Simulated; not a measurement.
## FeNi (Tetrataenite) under changes of volume

One of the cells (11.491 Å³/atom); the others are scaled copies at fixed shape and fractional positions:

```xyz
2
Lattice="2.5330 0.0000 0.0000 0.0000 2.5330 0.0000 0.0000 0.0000 3.5820" Properties=species:S:1:pos:R:3 pbc="T T T"
Ni    1.2665    1.2665    1.7910
Fe    0.0000    0.0000    0.0000
```

```yaml
Program: an electronic-structure code
Functional: PBE
Potentials_or_basis: built-in PAW
Cutoff: "420 eV (not typed: the program's choice for these potentials)"
k_mesh: 10 × 10 × 8
Occupations: fermi-dirac, width 0.05 eV
Spin: collinear spin, ferromagnetic start
Starting_moments: "[1.0, 3.0] μB"
```

```tsv
volume (Å³/atom)	energy over the lowest point (meV/atom)	pressure (GPa)	moment (μB per cell)
10.802	16.09	10.3	3.25
11.032	?	?	?
11.261	0.00	1.2	3.29
11.491	1.12	-2.5	3.31
11.721	7.33	-5.8	3.34
11.951	17.96	-8.8	3.37
12.181	32.49	-11.3	3.40
```

Q: What does the run at 11.032 Å³/atom give?

A: Energy over the lowest point 4.73 meV/atom; pressure 5.5 GPa; moment 3.27 μB per cell.

Worked out: A Birch-Murnaghan fit of order 3 (a polynomial in V^(-2/3)) to the other rows has its minimum at 11.33 Å³/atom with B0 = V·E''(V) = 192 GPa and B' = 5.7 at fixed shape and positions, which overstates the stiffness. It gives 4.70 meV/atom at 11.032 Å³/atom, against the run's 4.73, and -dE/dV = 5.5 GPa, against 5.5. A parabola through the other rows of the moment, of slope 0.0846 μB per Å³/atom there, gives 3.27 μB, against the run's 3.27.

Energies are extrapolated to zero smearing.

Time and hardware: 7 timed runs behind this (PBE single point; inputs of 2 atoms) needed 3 to 3.6 s of wall time each (median 3.3 s), on 2 threads of Intel Xeon 6975P-C (Granite Rapids). Launch command: `dft run input.yaml --threads 2 --pin off --max-ram 5120MiB --backend cpu --events-out ev --progress --plain --runs-dir out`. The hosts were shared with other jobs. The program was a development build.
